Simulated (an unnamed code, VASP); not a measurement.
# Zn27HS26 (H_S) in two plane-wave programs, part 2 of 2

Wanted: the spread between two codes on one cell, functional and k mesh. Of the first pair: The structure shown is the start of the unnamed-code relaxation below; VASP solves that cell, so the two are compared at the walk's first step.

VASP 6.6.1 and the unnamed code.

So far. Step 3 (VASP: single point, r2SCAN, start cell, pair 1): The run ends at a pressure of -2.69 GPa, with forces up to 1.0 eV/Å.

### Step 6. VASP: single point, r2SCAN, relaxed atoms in a fixed cell, pair 2

Level of this step: r2SCAN, spin-polarised from a ferromagnetic start; plane waves and PAW (Zn, S, H) (VASP).

The same cell, functional and mesh now go to VASP, with its own data sets.

Contents of INCAR:

```
SYSTEM = Zn27HS26
PREC = Accurate
ENCUT = 440
EDIFF = 1E-06
NELM = 200
ISMEAR = 0
SIGMA = 0.01
LREAL = Auto
ALGO = Normal
METAGGA = R2SCAN
LASPH = .TRUE.
NELECT = 479
NBANDS = 277
ISPIN = 2
MAGMOM = 0.01 0 0.01 0 0.01 0.01 0 0.01 0 0 0 0 0 0.01 0 0 0 0 0.01 0.01 0 0.01 0 0.01 0 0 0 0.02 0.03 0.01 0.01 0.01 0.01 0.02 0.03 0.04 0.02 0.03 0.01 0.02 0.02 0.03 0.03 0.02 0.02 0.03 0.04 0.02 0.03 0.01 0.04 0.02 0.03 0
LORBIT = 11
LWAVE = .FALSE.
LCHARG = .FALSE.
ISIF = 2
ISYM = 0
NUPDOWN = 1
GGA_COMPAT = .FALSE.
LMIXTAU = .TRUE.
```

Contents of POSCAR:

```
Zn27HS26
1.0
    0.0000000000      8.0854836900      8.0854836900
    8.0854836900      0.0000000000      8.0854836900
    8.0854836900      8.0854836900      0.0000000000
Zn S H
27 26 1
Direct
    0.0008926438      0.9996589560      0.9983063202
    0.9980878364      0.9962378774      0.3361851759
    0.9978779801      0.9958727735      0.6669546079
    0.9970627469      0.3296679500      0.0049207225
    0.9984007350      0.3309640363      0.3337514163
    0.9970360331      0.3298385605      0.6657980274
    0.9973634048      0.6670475652      0.9998887477
    0.9973119540      0.6668207251      0.3332208554
    0.0209556577      0.6443631593      0.6668057907
    0.3345975910      0.0046044958      0.9937143843
    0.3372056854      0.0007695881      0.3297801682
    0.3349016260      0.0049693777      0.6654445449
    0.3344433619      0.3299747094      0.9998882226
    0.3340990223      0.3301207150      0.3330742941
    0.3117342115      0.3535043628      0.6667355153
    0.3337939696      0.6665711701      0.9987350217
    0.3511008493      0.6837251703      0.2812690589
    0.3524072961      0.6848934322      0.6827379798
    0.6677895335      0.0004429242      0.9970911745
    0.6678922258      0.0006752765      0.3313041564
    0.6690449264      0.0017282833      0.6637211542
    0.6669963243      0.3337352010      0.9982318852
    0.6635916882      0.3307791483      0.3361880552
    0.6633643027      0.3305261185      0.6669143029
    0.6721033647      0.6672888113      0.9935342889
    0.6682064442      0.6698217313      0.3297126346
    0.6723807486      0.6676032807      0.6653991735
    0.2485969001      0.2497609126      0.2505932351
    0.2470056279      0.2534796072      0.5830845329
    0.2471241138      0.2530661263      0.9160865974
    0.2488095774      0.5813735002      0.2497772302
    0.2489674759      0.5814845003      0.9185589797
    0.2499774109      0.9204386308      0.2475333221
    0.2499551427      0.9208033017      0.5816880767
    0.2511754384      0.9165352393      0.9158626857
    0.5829588178      0.2500820161      0.2493849410
    0.5689083689      0.2575950103      0.5862619416
    0.5830978105      0.2499783249      0.9170918545
    0.5878537354      0.5825156096      0.2475596791
    0.5883256120      0.5824538786      0.5816734310
    0.5839378642      0.5837837582      0.9158621250
    0.5851429746      0.9176497741      0.2482465207
    0.5851448420      0.9176800860      0.5819628181
    0.5849673086      0.9175266097      0.9144475356
    0.9133778504      0.2459800769      0.2554676669
    0.9133503895      0.2458637592      0.5850466941
    0.9163803208      0.2489277812      0.9172805356
    0.9172283749      0.5811101962      0.2506391852
    0.9209471229      0.5795705651      0.5831546177
    0.9205126384      0.5796425212      0.9161482707
    0.9175103587      0.9155076744      0.2493948866
    0.9249941851      0.9014988084      0.5862456705
    0.9174302145      0.9156150192      0.9171055232
    0.2090093188      0.5416021528      0.6246428106
```

Contents of KPOINTS:

```
Points of the shifted mesh
1
Reciprocal
 0.2500000000  0.2500000000  0.2500000000 1
```

The projector-augmented-wave data sets are Zn, S and H (PBE family, release 64).

Started as:

```
export OMP_NUM_THREADS=3
mpirun -np 1 vasp_std
```

What it wrote:

```text
[banner, memory and clock lines left out]
running    1 mpi-ranks, on    1 nodes
[...]
Offloading initialized ...    1 GPUs detected
[...]
[... a notice as in an earlier step ...]

 LDA part: xc-table for (None), standard interpolation
 POSCAR, INCAR and KPOINTS ok, starting setup
[...]
entering main loop
       N       E                     dE             d eps       ncg     rms          rms(c)
DAV:   1     0.423569278005E+04    0.42357E+04   -0.19287E+05  1108   0.191E+03
DAV:   2     0.338291017934E+03   -0.38974E+04   -0.37867E+04  1108   0.496E+02
DAV:   3    -0.503077787876E+03   -0.84137E+03   -0.79862E+03  1198   0.198E+02
DAV:   4    -0.582576579535E+03   -0.79499E+02   -0.78578E+02  1240   0.610E+01
DAV:   5    -0.584848739973E+03   -0.22722E+01   -0.22570E+01  1208   0.103E+01BRMIX: very serious problems
 the old and the new charge density differ
 old charge density:   481.00000 new  479.00000
    0.370E+01
DAV:   6    -0.503836731768E+03    0.81012E+02   -0.52827E+01  1320   0.596E+01    0.331E+01
DAV:   7    -0.503479421813E+03    0.35731E+00   -0.26470E+01  1224   0.163E+01    0.190E+01
DAV:   8    -0.504059318672E+03   -0.57990E+00   -0.12619E+00  1320   0.715E+00    0.494E+00
DAV:   9    -0.504025097192E+03    0.34221E-01   -0.66322E-01  1312   0.618E+00    0.169E+00
[...]
DAV:  21    -0.504016652724E+03    0.30123E-05   -0.72890E-07   600   0.522E-03    0.566E-03
DAV:  22    -0.504016649944E+03    0.27797E-05   -0.12017E-06   584   0.819E-03    0.331E-03
DAV:  23    -0.504016649688E+03    0.25592E-06   -0.12341E-06   584   0.577E-03
   1 F= -.50401665E+03 E0= -.50401665E+03  d E =-.591731E-05  mag=     1.0000
```

Parts of OUTCAR (step 6):

```text
  FREE ENERGIE OF THE ION-ELECTRON SYSTEM (eV)
  ---------------------------------------------------
  free  energy   TOTEN  =      -504.0166496883 eV

  energy  without entropy=     -504.0166437710  energy(sigma->0) =     -504.01664673

 magnetization (x)
# of ion       s       p       d       tot
------------------------------------------
    1       -0.002   0.000   0.008   0.006
    2       -0.001   0.000   0.005   0.004
    3       -0.002   0.001   0.007   0.006
    4       -0.001   0.001   0.005   0.005
    5       -0.001   0.001   0.007   0.007
    6       -0.002   0.001   0.008   0.007
    7       -0.001   0.001   0.005   0.005
    8       -0.001   0.000   0.006   0.005
    9       -0.001  -0.000   0.003   0.002
   10       -0.001  -0.001   0.003   0.001
   11       -0.001   0.000   0.005   0.004
   12       -0.001  -0.000   0.006   0.004
   13       -0.001   0.001   0.005   0.005
[...]
--------------------------------------------------
tot         -0.006   0.620   0.146   0.761

[... 1 part as in an earlier step ...]

[... 1 further part left out ...]
[key lines of the parts left out:]
E-fermi :   1.6627
```

The run ends at a pressure of -2.38 GPa, with forces up to 0.030 eV/Å.

### Step 7. Differences

The two programs side by side:

```
                             quantity  unnamed  VASP  difference
total moment, fixed by the input (μB)    1.00  1.00        0.00
```

The largest component of a force difference here is 23 meV/Å. The cell carries a charge of +2 e against a uniform background, so its pressure also hangs on how the neutralising background is counted, and in a defect's cell a gap may be the spacing between its levels.

### Step 8. Results

- r.m.s. force difference (single point, r2SCAN, start cell, pair 1): 2.1 % of the r.m.s. force
- difference in total moment, fixed by the input (single point, r2SCAN, relaxed atoms in a fixed cell, pair 2): 0 μB

What this shows: The r.m.s. force difference is 2.1 % of the r.m.s. force (single point, r2SCAN, start cell, pair 1), within the 3 % picked in this series as the mark of a large difference. How closely two codes agree says nothing of how well the functional describes the real material.

[Lines on the potential files, build, host, timing and source positions are cut from VASP's logs without a mark.]

[Logs are printed without paths, hosts, clocks, repeated set-up lines and the standing remarks that a program may print on its own settings, such as how far it seeks lower states.]

[Hosts, paths, dates, database ids (printed as entryN), source tags and the programs' standing remarks are cut or masked in the printed files.]

[VASP runs that did not converge can be left out without a line of their own.]
